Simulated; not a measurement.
Here is a calculation.

Contents of input.yaml:

```yaml
crystal:
  lattice:
    - [3.936092, 0.0, 0.0]
    - [0.0, 3.936092, 0.0]
    - [0.0, 0.0, 3.936092]
  atoms:
    - { symbol: La, position: [0.0, 0.0, 0.0] }
    - { symbol: Te, position: [0.5, 0.5, 0.5] }
hamiltonian:
  xc: r2scan
  pseudopotentials: { kind: paw }
kpoints:
  mp_grid: { grid: [7, 7, 7] }
scf:
  occupations: { method: fermi_dirac, width: 0.05 }
output:
  forces: true
  stress: true
  eigenvalues: true
relax:
  f_tol: 0.01
  max_steps: 40
  cell: { stress_tol: 0.05, p_target: 5.0 }
```

Potentials or basis: built-in PAW.

Run with:

```console
$ dft run input.yaml --threads 2 --pin off --max-ram 5632MiB --backend cpu --events-out ev --progress --plain --runs-dir out
```

Question: Estimate the space group after relaxing (to 0.05 Å).

Answer: Pm-3m (No. 221).

Question: Predict the band gap on the k mesh.

Answer: None (metal or under the smearing width).

Question: What does it give for the relaxed volume?

Answer: 28.64 Å³/atom.

Step by step:
| step | energy change (eV) | largest force (eV/Å) | volume (Å³) |
| --- | --- | --- | --- |
| 1 | 0.0000 | 0.0000 | 60.98 |
| 2 | 0.1770 | 0.0000 | 54.60 |
| 3 | 0.0536 | 0.0000 | 57.51 |
| 4 | 0.0605 | 0.0000 | 57.28 |
| 5 | 0.0611 | 0.0000 | 57.28 |

Caveat: the magnetic or orbital state may not be the lowest; the plane-wave basis is chosen anew once the cell has moved, so the energies of steps on either side of that aren't comparable; the PAW data sets come from PBE, with cores solved anew for the run's functional, which leaves a small shift of forces and pressure. The run has no spin-orbit coupling, so splittings on La, Te are missing.

Cost: the r2SCAN cell relaxation behind this (2 atoms in its input) needed 11 s of wall time on 2 threads of Arm Neoverse V1, with a peak memory of 0.41 GiB. The host was shared, so the time is rough. The program was a development build.
